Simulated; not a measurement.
# LaSb under compression and expansion

```cif
data_structure
_symmetry_space_group_name_H-M 'Fm-3m'
_symmetry_Int_Tables_number 225
_cell_length_a 6.4900
_cell_length_b 6.4900
_cell_length_c 6.4900
_cell_angle_alpha 90.000
_cell_angle_beta 90.000
_cell_angle_gamma 90.000
_cell_volume 273.36
loop_
_atom_site_label
_atom_site_type_symbol
_atom_site_symmetry_multiplicity
_atom_site_Wyckoff_symbol
_atom_site_fract_x
_atom_site_fract_y
_atom_site_fract_z
_atom_site_occupancy
La1 La 4 a 0.00000 0.00000 0.00000 1
Sb1 Sb 4 b 0.50000 0.00000 0.00000 1
```

The runs use the primitive cell with vectors (0.000, 3.245, 3.245), (3.245, 0.000, 3.245), (3.245, 3.245, 0.000) Å, to which the k mesh refers.

The cell is COD entry 1537613, as deposited and not checked against the literature; nothing was relaxed.

Spin–orbit coupling is left out, though it moves levels of the heavy atoms by tenths of an eV or more.

Levels of theory: DFT, PBE, all-electron LAPW, scalar-relativistic; DFT, PBE, PAW with the program's default frozen-core files, scalar-relativistic.

For LAPW: a Γ-centred 10×10×10 k mesh, Fermi–Dirac smearing of 0.05 eV, basis error target 1 meV/atom, no spin polarisation. PAW takes a cutoff of 420 eV at this cell. The runs share mesh, smearing and spin set-up. Plane-wave (PAW) pressures include the program's estimate of the Pulay term.

The cell above is scaled evenly, with fractional coordinates and shape held.

| V/V(cell) | V (Å³/atom) | P, LAPW (GPa) | P, PAW (GPa) |
| --- | --- | --- | --- |
| 0.9405 | 32.137 | 5.55 | 5.52 |
| 0.9800 | 33.487 | 2.74 | 2.72 |
| 1.0000 | 34.170 | 1.52 | 1.50 |
| 1.0200 | 34.853 | 0.41 | 0.39 |
| 1.0600 | 36.220 | ? | ? |

**Question.** Fill in the row V/V(cell) = 1.0600.

**Answer.** P, LAPW (GPa) = -1.50, P, PAW (GPa) = -1.51.

**Question.** What do Birch–Murnaghan fits to the pressures give?

**Answer.** LAPW: V0 = 35.13 Å³/atom, B0 = 52 GPa, B0′ = 4.1; PAW: V0 = 35.11 Å³/atom, B0 = 52 GPa, B0′ = 4.1.

PAW's V0 lies -0.04 % from the all-electron value and its B0 0.0 %. Symmetry fixes shape and coordinates here, so this is the relaxed modulus.

Timing: 10 timed runs behind this (inputs of 2 atoms) took 7.6 to 23 s of wall time each (median 15 s), on one thread (processor not recorded). The program was a development build.
